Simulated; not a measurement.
GeSe under changes of volume

One of the cells (22.151 Å³/atom); the others are scaled copies at fixed shape and fractional positions:

```
Se Ge
1.0
     0.00000    2.80845    2.80845
     2.80845    0.00000    2.80845
     2.80845    2.80845    0.00000
Se Ge
1 1
Cartesian
  2.8085 2.8085 2.8085
  0.0000 0.0000 0.0000
```

Measurements of this composition are mostly on another form, of space group No. 62.

```yaml
Program: an electronic-structure code
Functional: LC-wPBE
Dispersion: D3(BJ)
Potentials_or_basis: built-in PAW large core
Cutoff: "420 eV (not typed: the program's choice for these potentials)"
k_mesh: 5 × 5 × 5
Occupations: methfessel-paxton, width 0.05 eV
Spin: no spin polarisation
```

```csv
volume (Å³/atom),energy over the lowest point (meV/atom),pressure (GPa)
20.822,0.00,0.5
21.265,0.98,-1.1
21.708,?,?
22.151,15.11,-3.8
22.594,27.11,-4.8
23.037,40.91,-5.1
23.481,53.84,-4.0
```

Task: What does the run at 21.708 Å³/atom give?

Result: Energy over the lowest point 6.19 meV/atom; pressure -2.6 GPa.

Worked out: A Birch-Murnaghan fit of order 3 (a polynomial in V^(-2/3)) to the other rows has its minimum at 21.00 Å³/atom with B0 = V·E''(V) = 105 GPa (rough, since the energies scatter). It gives 6.22 meV/atom at 21.708 Å³/atom, against the run's 6.19, and -dE/dV = -2.8 GPa, against -2.6.

Energies are extrapolated to zero smearing.

Caveats: this set keeps more shells in the core, which shifts pressures and gaps; the PAW data sets come from PBE, with cores solved anew for the run's functional, which leaves a small shift of forces and pressure; the thresholds are loose for stress.

Cost: 7 timed runs behind this (LC-wPBE+D3(BJ) single point; inputs of 2 atoms) took 31 to 40 s of wall time each (median 37 s), on one thread of AMD EPYC 7B13 (Zen 3). Launch command: `dft run input.yaml --threads 1 --pin off --max-ram 2560MiB --backend cpu --events-out ev --progress --plain --runs-dir out`. The hosts were shared, and the program was a development build.
